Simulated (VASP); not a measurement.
# CuAu3 (Pm-3m) in VASP: notebook

The runs below take CuAu3 through equation of state, with r2SCAN.

Program: VASP 6.6.1. These are calculated values, not measurements. Logs are shortened: lines on timing, memory, paths and dates and some standing lists are left out, and cuts for length are marked.

### Step 1. The crystal as given

The structure is cubic, space group Pm-3m (No. 221). Conventional cell: a = 4.013 Å, b = 4.013 Å, c = 4.013 Å, α = 90.00°, β = 90.00°, γ = 90.00°. Au (site symmetry 4/mmm) has 8 Au at 2.84 Å and 4 Cu at 2.84 Å as nearest neighbours. Cu (site symmetry m-3m) has 12 Au at 2.84 Å as nearest neighbours.

### Step 2. Equation of state, r2SCAN, 15.51 Å³/atom (a relaxed cell with its volume scaled by 0.96)

File INCAR:

```
  PREC = Accurate
  ENCUT = 520
  EDIFF = 1E-7
  ISMEAR = -1
  SIGMA = 0.05
  LREAL = False
  LASPH = True
  NELM = 60
  ALGO = Normal
  ISIF = 2
  LWAVE = False
  LCHARG = False
  METAGGA = R2SCAN
  LMIXTAU = True
  KPAR = 2
```

File KPOINTS:

```
Automatic mesh
0
Gamma
  6 6 6
```

File POSCAR:

```
CuAu3                                   
1.0
    3.9584295361      0.0000000000      0.0000000000
    0.0000000000      3.9584295361      0.0000000000
    0.0000000000      0.0000000000      3.9584295361
  Au              Cu            
     3     1
Direct
     0.5000000000000000    0.5000000000000000    0.0000000000000000
     0.5000000000000000    0.0000000000000000    0.5000000000000000
     0.0000000000000000    0.5000000000000000    0.5000000000000000
     0.0000000000000000    0.0000000000000000    0.0000000000000000
```

Potentials or basis: VASP PAW PBE potentials, release 64 (Au, Cu).

Command:

```console
$ cat potpaw_PBE.64/Au/POTCAR potpaw_PBE.64/Cu/POTCAR > POTCAR
$ mpirun -np 2 vasp_std > vasp.out
```

OUTCAR:

```text
PREC = Accurate
   ENCUT = 520
   EDIFF = 1E-7
   ISMEAR = -1
   LREAL = False
   LASPH = True
   NELM = 60
   ISIF = 2
   METAGGA = R2SCAN

 ion  position               nearest neighbor table
   1  0.500  0.500  0.000-   2 2.80   3 2.80   4 2.80   2 2.80   3 2.80   2 2.80   4 2.80   2 2.80
                             3 2.80   4 2.80   3 2.80   4 2.80
   2  0.500  0.000  0.500-   1 2.80   3 2.80   4 2.80   1 2.80   4 2.80   1 2.80   3 2.80   1 2.80
                             3 2.80   4 2.80   4 2.80   3 2.80
   3  0.000  0.500  0.500-   1 2.80   2 2.80   4 2.80   1 2.80   4 2.80   2 2.80   4 2.80   4 2.80
                             1 2.80   2 2.80   1 2.80   2 2.80
   4  0.000  0.000  0.000-   1 2.80   2 2.80   3 2.80   2 2.80   3 2.80   1 2.80   3 2.80   3 2.80
                             1 2.80   2 2.80   2 2.80   1 2.80

  LATTYP: Found a simple cubic cell.
 ALAT       =     3.9584295361

  Lattice vectors:

 A1 = (   3.9584295361,   0.0000000000,   0.0000000000)
 A2 = (   0.0000000000,   3.9584295361,   0.0000000000)
 A3 = (   0.0000000000,   0.0000000000,   3.9584295361)

Analysis of symmetry for initial positions (statically):
=====================================================================
 Subroutine PRICEL returns:
 Original cell was already a primitive cell.

 Routine SETGRP: Setting up the symmetry group for a
 simple cubic supercell.

 Subroutine GETGRP returns: Found 48 space group operations
 (whereof 48 operations were pure point group operations)
 out of a pool of 48 trial point group operations.

The static configuration has the point symmetry O_h .

Analysis of symmetry for dynamics (positions and initial velocities):
=====================================================================
 Subroutine PRICEL returns:
 Original cell was already a primitive cell.

 Routine SETGRP: Setting up the symmetry group for a
 simple cubic supercell.

 Subroutine GETGRP returns: Found 48 space group operations
 (whereof 48 operations were pure point group operations)
 out of a pool of 48 trial point group operations.

The dynamic configuration has the point symmetry O_h .

 Subroutine INISYM returns: Found 48 space group operations
 (whereof 48 operations are pure point group operations),
 and found     1 'primitive' translations

----------------------------------------------------------------------------------------

                                     Primitive cell

  volume of cell :      62.0253

  direct lattice vectors                    reciprocal lattice vectors
     3.958429536  0.000000000  0.000000000     0.252625439  0.000000000  0.000000000
     0.000000000  3.958429536  0.000000000     0.000000000  0.252625439  0.000000000
     0.000000000  0.000000000  3.958429536     0.000000000  0.000000000  0.252625439

  length of vectors
     3.958429536  3.958429536  3.958429536     0.252625439  0.252625439  0.252625439

  position of ions in fractional coordinates (direct lattice)
     0.500000000  0.500000000  0.000000000
     0.500000000  0.000000000  0.500000000
     0.000000000  0.500000000  0.500000000
     0.000000000  0.000000000  0.000000000

  ion indices of the primitive-cell ions
   primitive index   ion index
                 1           1
                 2           2
                 3           3
                 4           4

----------------------------------------------------------------------------------------

 KPOINTS: Automatic mesh

Automatic generation of k-mesh.
 Grid dimensions read from file:
 generate k-points for:    6    6    6

 Generating k-lattice:

  Cartesian coordinates                     Fractional coordinates (reciprocal lattice)
     0.042104240  0.000000000  0.000000000     0.166666667  0.000000000  0.000000000
     0.000000000  0.042104240  0.000000000     0.000000000  0.166666667  0.000000000
     0.000000000  0.000000000  0.042104240     0.000000000  0.000000000  0.166666667

  Length of vectors
     0.042104240  0.042104240  0.042104240

  Shift w.r.t. Gamma in fractional coordinates (k-lattice)
     0.000000000  0.000000000  0.000000000

 Subroutine IBZKPT returns following result:
 ===========================================

 Found     20 irreducible k-points:

 Following reciprocal coordinates:
            Coordinates               Weight
  0.000000  0.000000  0.000000      1.000000
  0.166667  0.000000  0.000000      6.000000
  0.333333  0.000000  0.000000      6.000000
  0.500000  0.000000  0.000000      3.000000
  0.166667  0.166667  0.000000     12.000000
  0.333333  0.166667  0.000000     24.000000
[... 12 lines left out ...]
  0.500000  0.500000  0.333333      6.000000
  0.500000  0.500000  0.500000      1.000000
   k-points           NKPTS =     20   k-points in BZ     NKDIM =     20   number of bands    NBANDS=     26
   number of dos      NEDOS =    301   number of ions     NIONS =      4
   total plane-waves  NPLWV =  27000
   dimension x,y,z NGX =    30 NGY =   30 NGZ =   30
   dimension x,y,z NGXF=    60 NGYF=   60 NGZF=   60
   ions per type =               3   1
   NGX,Y,Z   is equivalent  to a cutoff of  12.60, 12.60, 12.60 a.u.
   NGXF,Y,Z  is equivalent  to a cutoff of  25.20, 25.20, 25.20 a.u.
 SYSTEM =  unknown system
   PREC   = accura    normal or accurate (medium, high low for compatibility)
   ISTART =      0    job   : 0-new  1-cont  2-samecut
   ICHARG =      2    charge: 1-file 2-atom 10-const
   ISPIN  =      1    spin polarized calculation?
   LNONCOLLINEAR =      F non collinear calculations
   LSORBIT =      F    spin-orbit coupling
   LASPH  =      T    aspherical Exc in radial PAW
   ENCUT  =  520.0 eV  38.22 Ry    6.18 a.u.   7.36  7.36  7.36*2*pi/ulx,y,z
   NELM   =     60;   NELMIN=  2; NELMDL= -5     # of ELM steps
   EDIFF  = 0.1E-06   stopping-criterion for ELM
   LREAL  =      F    real-space projection
   EDIFFG = 0.1E-05   stopping-criterion for IOM
   NSW    =      0    number of steps for IOM
   IBRION =     -1    ionic relax: 0-MD 1-quasi-New 2-CG
   NFREE  =      0    steps in history (QN), initial steepest desc. (CG)
   ISIF   =      2    stress and relaxation
   ISYM   =      2    0-nonsym 1-usesym 2-fastsym
   POTIM  = 0.5000    time-step for ionic-motion
   TEBEG  =    0.0;   TEEND  =   0.0 temperature during run
   PSTRESS=    0.0 pullay stress
   NELECT =      44.0000    total number of electrons
   NUPDOWN=      -1.0000    fix difference up-down
   EMIN   =  10.00;   EMAX   =-10.00  energy-range for DOS
   EFERMI =   0.00;   METHOD = LEGACY
   ISMEAR =    -1;   SIGMA  =   0.05  broadening in eV -4-tet -1-fermi 0-gaus
   EFERMI_NEDOS =   21; number of points for ismear=-14 and -15
   IALGO  =     38    algorithm
   IMIX   =      4    mixing-type and parameters
     AMIX     =   0.40;   BMIX     =  1.00
     AMIX_MAG =   1.60;   BMIX_MAG =  1.00
  volume/ion in A,a.u.               =      15.51       104.64
  Fermi-wavevector in a.u.,A,eV,Ry     =   1.460056  2.759106 29.004398  2.131763
  Thomas-Fermi vector in A             =   2.576550
   LORBIT       =      0    0 simple, 1 ext, 2 COOP (PROOUT), +10 PAW based schemes
   METAGGA = R2SCAN    functional components
   LHFCALC =     F    Hartree Fock is set to
   AEXX    =    0.0000 exact exchange contribution
   IVDW    =     0    specifies the selected vdW correction
   LEPSILON=     F    determine dielectric tensor
   LRPA    =     F    only Hartree local field effects (RPA)
 non-spin polarized calculation
  energy-cutoff  :      520.00
  volume of cell :       62.03
 maximum number of plane-waves:      1743
 NGX is ok and might be reduce to    30
   NGX = 15   NGY = 15   NGZ = 15

 number of electron      44.0000044 magnetization

 Free energy of the ion-electron system (eV)
  ---------------------------------------------------
  ext. energy  EPLUGINS =         0.00000000
  ---------------------------------------------------
  free energy    TOTEN  =      -162.64285389 eV

  energy without entropy =     -162.63322549  energy(sigma->0) =     -162.63803969

 E-fermi :   9.3441     XC(G=0): -13.7479

 val. band max:        9.2601352308   @ k =   0.5000   0.5000   0.0000
 cond. band min:       9.4388985805   @ k =   0.3333   0.3333   0.0000
 fundamental gap:      0.1787633497
 Fermi energy:         9.3441119096

 k-point     1 :       0.0000    0.0000    0.0000
  band No.  band energies     occupation
      1      -1.0457      2.00000
      2       1.3698      2.00000
      3       2.1844      2.00000
      4       2.1844      2.00000
      5       2.1844      2.00000
      6       2.3493      2.00000
[... 18 lines left out ...]
     25      15.6848      0.00000
     26      15.6848      0.00000

 k-point     2 :       0.1667    0.0000    0.0000
  band No.  band energies     occupation
      1      -0.7028      2.00000
      2       1.5751      2.00000
      3       2.2767      2.00000
      4       2.3683      2.00000
      5       2.3683      2.00000
      6       2.4049      2.00000
[... 18 lines left out ...]
     25      15.6076      0.00000
     26      15.8944      0.00000

 k-point     3 :       0.3333    0.0000    0.0000
  band No.  band energies     occupation
      1       0.2358      2.00000
      2       2.0657      2.00000
      3       2.4671      2.00000
      4       2.4969      2.00000
      5       2.8972      2.00000
      6       2.8972      2.00000
[... 18 lines left out ...]
     25      15.3173      0.00000
     26      15.4379      0.00000

 k-point     4 :       0.5000    0.0000    0.0000
  band No.  band energies     occupation
      1       1.0838      2.00000
      2       2.1805      2.00000
      3       2.4969      2.00000
      4       2.6365      2.00000
      5       3.4785      2.00000
      6       3.4785      2.00000
[... 18 lines left out ...]
     25      15.6004      0.00000
     26      15.6004      0.00000
[... 380 lines left out ...]
      1       1.6965      2.00000
      2       1.9384      2.00000
      3       2.0293      2.00000
      4       2.3070      2.00000
      5       3.7566      2.00000
      6       3.8907      2.00000
[... 18 lines left out ...]
     25      12.5520      0.00000
     26      13.1326      0.00000

 k-point    19 :       0.5000    0.5000    0.3333
  band No.  band energies     occupation
      1       1.8218      2.00000
      2       1.8218      2.00000
      3       1.8312      2.00000
      4       1.8826      2.00000
      5       3.9210      2.00000
      6       3.9210      2.00000
[... 18 lines left out ...]
     25      13.4935      0.00000
     26      13.4935      0.00000

 k-point    20 :       0.5000    0.5000    0.5000
  band No.  band energies     occupation
      1       1.6307      2.00000
      2       1.6679      2.00000
      3       1.6679      2.00000
      4       1.6679      2.00000
      5       3.9464      2.00000
      6       3.9464      2.00000
[... 18 lines left out ...]
     25      12.5382      0.00000
     26      12.5382      0.00000

------------------------ aborting loop because EDIFF is reached ----------------------------------------

  FORCE on cell =-STRESS in cart. coord.  units (eV):
  Direction    XX          YY          ZZ          XY          YZ          ZX
  --------------------------------------------------------------------------------------
  -------------------------------------------------------------------------------------
  Total        2.7691279      2.7691279      2.7691279     -0.0000000      0.0000000     -0.0000000
  in kB       71.5294422     71.5294422     71.5294422     -0.0000000      0.0000000     -0.0000000
  external PRESSURE =      71.5294422 kB  Pullay stress =       0.0000000 kB

 VOLUME and BASIS-vectors are now :
 -----------------------------------------------------------------------------
  energy-cutoff  :      520.00
  volume of cell :       62.03
      direct lattice vectors                 reciprocal lattice vectors
     3.958429536  0.000000000  0.000000000     0.252625439  0.000000000  0.000000000
     0.000000000  3.958429536  0.000000000     0.000000000  0.252625439  0.000000000
     0.000000000  0.000000000  3.958429536     0.000000000  0.000000000  0.252625439

 POSITION                                       TOTAL-FORCE (eV/Angst)
 -----------------------------------------------------------------------------------
      1.97921      1.97921      0.00000         0.000000      0.000000      0.000000
      1.97921      0.00000      1.97921         0.000000      0.000000      0.000000
      0.00000      1.97921      1.97921         0.000000      0.000000      0.000000
      0.00000      0.00000      0.00000         0.000000      0.000000      0.000000
 -----------------------------------------------------------------------------------
    total drift:                                0.000000      0.000000     -0.000000

  FREE ENERGIE OF THE ION-ELECTRON SYSTEM (eV)
  ---------------------------------------------------
  free  energy   TOTEN  =      -162.6428538863 eV

  energy  without entropy=     -162.6332254860  energy(sigma->0) =     -162.63803969
```

Wall time 57 s (2 MPI ranks of Intel Xeon Platinum 8488C (Sapphire Rapids), shared host); peak memory 0.18 GiB.

What came out:

```yaml
Free_energy: -162.6429 eV
Pressure: 7.2 GPa
Band_gap_on_the_k_mesh: none (metal or under the smearing width)
```

Caveat: the PAW data sets were made with another functional, which shifts forces and pressure a little.

### Step 3. Equation of state, r2SCAN, 15.83 Å³/atom (a relaxed cell with its volume scaled by 0.98)

INCAR is that of step 2.

KPOINTS is that of step 2.

Changes to POSCAR since step 2:

```diff
@@ -2,5 +2,5 @@
 1.0
-    3.9584295361      0.0000000000      0.0000000000
-    0.0000000000      3.9584295361      0.0000000000
-    0.0000000000      0.0000000000      3.9584295361
+    3.9857299128      0.0000000000      0.0000000000
+    0.0000000000      3.9857299128      0.0000000000
+    0.0000000000      0.0000000000      3.9857299128
   Au              Cu
```

Potentials or basis: VASP PAW PBE potentials, release 64 (Au, Cu).

Command:

```console
$ cat potpaw_PBE.64/Au/POTCAR potpaw_PBE.64/Cu/POTCAR > POTCAR
$ mpirun -np 2 vasp_std > vasp.out
```

It took 55 s on 2 MPI ranks of Intel Xeon Platinum 8488C (Sapphire Rapids), shared host; peak memory 0.18 GiB.

The run converged. Its results:

```yaml
Free_energy: -162.6855 eV
Pressure: 3.3 GPa
Band_gap_on_the_k_mesh: none (metal or under the smearing width)
```

Caveat: the PAW data sets were made with another functional, which shifts forces and pressure a little.

### Step 4. Equation of state, r2SCAN, 16.15 Å³/atom

INCAR is that of step 3.

KPOINTS is that of step 3.

Changes to POSCAR since step 3:

```diff
@@ -2,5 +2,5 @@
 1.0
-    3.9857299128      0.0000000000      0.0000000000
-    0.0000000000      3.9857299128      0.0000000000
-    0.0000000000      0.0000000000      3.9857299128
+    4.0126613373      0.0000000000      0.0000000000
+    0.0000000000      4.0126613373      0.0000000000
+    0.0000000000      0.0000000000      4.0126613373
   Au              Cu
```

Command:

```console
$ cat potpaw_PBE.64/Au/POTCAR potpaw_PBE.64/Cu/POTCAR > POTCAR
$ mpirun -np 2 vasp_std > vasp.out
```

Run time: 55 s. Hardware: 2 MPI ranks of Intel Xeon Platinum 8488C (Sapphire Rapids), shared host; peak memory 0.18 GiB.

The run converged. Its results:

* Free energy: -162.6990 eV
* Pressure: -0.1 GPa
* Band gap on the k mesh: none (metal or under the smearing width)

Caveat: the PAW data sets were made with another functional, which shifts forces and pressure a little.

### Step 5. Equation of state, r2SCAN, 16.48 Å³/atom (a relaxed cell with its volume scaled by 1.02)

INCAR is that of step 4.

KPOINTS is that of step 4.

Changes to POSCAR since step 4:

```diff
@@ -2,5 +2,5 @@
 1.0
-    4.0126613373      0.0000000000      0.0000000000
-    0.0000000000      4.0126613373      0.0000000000
-    0.0000000000      0.0000000000      4.0126613373
+    4.0392360279      0.0000000000      0.0000000000
+    0.0000000000      4.0392360279      0.0000000000
+    0.0000000000      0.0000000000      4.0392360279
   Au              Cu
```

Command:

```console
$ cat potpaw_PBE.64/Au/POTCAR potpaw_PBE.64/Cu/POTCAR > POTCAR
$ mpirun -np 2 vasp_std > vasp.out
```

Run time: 54 s. Hardware: 2 MPI ranks of Intel Xeon Platinum 8488C (Sapphire Rapids), shared host; peak memory 0.18 GiB.

Results (log left out):

* Free energy: -162.6871 eV
* Pressure: -3.0 GPa
* Band gap on the k mesh: none (metal or under the smearing width)

Caveat: the PAW data sets were made with another functional, which shifts forces and pressure a little.

### Step 6. Equation of state, r2SCAN, 16.80 Å³/atom (a relaxed cell with its volume scaled by 1.04)

INCAR is that of step 5.

KPOINTS is that of step 5.

Changes to POSCAR since step 5:

```diff
@@ -2,5 +2,5 @@
 1.0
-    4.0392360279      0.0000000000      0.0000000000
-    0.0000000000      4.0392360279      0.0000000000
-    0.0000000000      0.0000000000      4.0392360279
+    4.0654655682      0.0000000000      0.0000000000
+    0.0000000000      4.0654655682      0.0000000000
+    0.0000000000      0.0000000000      4.0654655682
   Au              Cu
```

Potentials or basis: VASP PAW PBE potentials, release 64 (Au, Cu).

Command:

```console
$ cat potpaw_PBE.64/Au/POTCAR potpaw_PBE.64/Cu/POTCAR > POTCAR
$ mpirun -np 2 vasp_std > vasp.out
```

Run time: 63 s. Hardware: 2 MPI ranks of Intel Xeon Platinum 8488C (Sapphire Rapids), shared host; peak memory 0.18 GiB.

It converged, with:

```yaml
Free_energy: -162.6527 eV
Pressure: -5.6 GPa
Band_gap_on_the_k_mesh: none (metal or under the smearing width)
```

Caveat: the PAW data sets were made with another functional, which shifts forces and pressure a little.

### Step 7. Equation of state, r2SCAN

Potentials or basis: VASP PAW PBE potentials, release 64 (Au, Cu).

No new run: the results of the series are fitted here.

Results:

| Item | Value |
| --- | --- |
| Equilibrium volume | 16.16 Å³/atom |
| Bulk modulus | 158 GPa |
| Pressure derivative of the bulk modulus | 5.6 (rough: it moves with the points fitted) |

Energy against volume, from the lowest point:
```tsv
volume (Å³/atom)	energy (meV/atom)
15.506	14.03
15.829	3.38
16.152	0.00
16.475	2.98
16.799	11.56
```

Caveat: the PAW data sets were made with another functional, which shifts forces and pressure a little.

### Step 8. The reference run

An earlier run on the cell as given: functional PBE; potentials or basis VASP PAW PBE potentials, release 64 (Au, Cu); cutoff 520 eV; k mesh 7 × 7 × 7; occupations fermi-dirac, width 0.05 eV; no spin polarisation.

* Pressure: 7.6 GPa
* Band gap on the k mesh: none (metal or under the smearing width)
